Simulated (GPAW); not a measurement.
## MgZnO2 in GPAW: convergence with density grid spacing (A)

Input of the first run (density grid spacing (A) 0.2); the others differ in this setting and in those tied to it:

The input run.py:

```python
from ase.dft.bandgap import bandgap
from ase.io import read, write
from ase.units import GPa
from gpaw import GPAW, PW

atoms = read('MgZnO2.xyz')

calc = GPAW(mode=PW(800),
            h=0.2,
            xc='LDA',
            kpts={'size': (6, 6, 3), 'gamma': True},
            occupations={'name': 'fermi-dirac', 'width': 0.05},
            nbands=30,
            convergence={'density': 1e-05, 'energy': 1e-05},
            maxiter=100,
            txt='gpaw.txt')
atoms.calc = calc
energy = atoms.get_potential_energy()
forces = atoms.get_forces()
stress = atoms.get_stress()
calc.write('gs.gpw')
write('result.traj', atoms)
print(f'Energy: {energy:.6f} eV')
print('Forces (eV/A):')
print(forces.round(4))
print('Stress (GPa):', (stress / GPa).round(3))
print('Fermi level:', round(calc.get_fermi_level(), 4), 'eV')
print(f'Gap: {bandgap(calc)[0]:.4f} eV, direct: {bandgap(calc, direct=True)[0]:.4f} eV')
```

MgZnO2.xyz

```xyz
4
Lattice="3.3057012125 0.0000000000 0.0000000000 -1.6528506062 2.8628212273 0.0000000000 0.0000000000 0.0000000000 5.2091000000" Properties=species:S:1:pos:R:3 pbc="T T T"
Zn     1.6528506064      0.9542737423      0.0165857744
Mg    -0.0000000001      1.9085474850      2.5875683340
O      1.6528506064      0.9542737423      2.0281318304
O     -0.0000000001      1.9085474850      4.5982392612
```

Potentials or basis: the program's PAW data sets (release 1.2.1) made for this functional, pw.

Run with:

```bash
$ OMP_NUM_THREADS=1 python run.py
```

The cell comes from a database or a generator and needn't be the stable form of this composition.

Hardware: 1 thread of Arm Neoverse V2 (shared host).

```
density grid spacing (A)  energy less the tightest run, at zero smearing (meV/atom)  SCF cycles  CPU time (s)  peak memory (GiB)
                    0.24                                                    refused           -             -                  -
                     0.2                                                      -3.54          11            19               0.18
                    0.17                                                      -0.45          11            17               0.18
                    0.15                                                       0.00          11            26               0.19
                    0.13                                                       0.00          11            34               0.22
                    0.11                                                       0.00          11            39               0.27
                    0.09                                                       0.00          11            83               0.39
```

Against the tightest run, the energy stays within 1 meV/atom from 0.17 on. The tightest run that finished is the yardstick and may itself not be fully converged.

Caveat, for the tightest run too: the k mesh is coarse.
